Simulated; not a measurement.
# InHg: changes ranked by their effect on the pressure

```xyz
2
Lattice="1.8258 1.0541 4.4426 -1.8258 1.0541 4.4426 0.0000 -2.1082 4.4426" Properties=species:S:1:pos:R:3 pbc="T T T"
In    0.0000    0.0000    6.6639
Hg    0.0000    0.0000    0.0000
```

Atom numbers follow the list: In1, Hg2.

The conventional cell has a = 3.652 Å, b = 3.652 Å, c = 13.328 Å, α = 90.00°, β = 90.00°, γ = 120.00°. In (atom 1) is surrounded by 6 Hg at 3.06 Å. Hg (atom 2) is surrounded by 6 In at 3.06 Å.

Structure from Materials Project entry mp-20132 (possibly hypothetical), not relaxed further.

Computed with DFT, r2SCAN, all-electron LAPW, scalar-relativistic.

Settings: a Γ-centred 12×12×12 k mesh, Fermi–Dirac smearing of 0.05 eV, basis error target 1 meV/atom, no spin polarisation.

Spin–orbit coupling is off unless a change turns it on.

In this reference run the pressure is 0.0 GPa (positive in compression). Each change below is made alone, on the same k mesh, with fractional coordinates held unless an atom is moved; x, y and z are the Cartesian axes.

Problem. Order the changes by the shift of the pressure, most negative first.
A. z strained by -2 % at fixed volume
B. functional pbe
C. no relativity
D. volume scaled by 1.025
E. functional lda
F. volume scaled by 0.975

Solution. E (-3.4 GPa), D (-0.8 GPa), A (+0.2 GPa), F (+1.0 GPa), B (+2.1 GPa), C (+3.7 GPa).

Run times: 7 timed runs behind this (inputs of 2 atoms) needed 61 to 93 s of wall time each (median 71 s), on one thread (processor not recorded). The program was a development build.
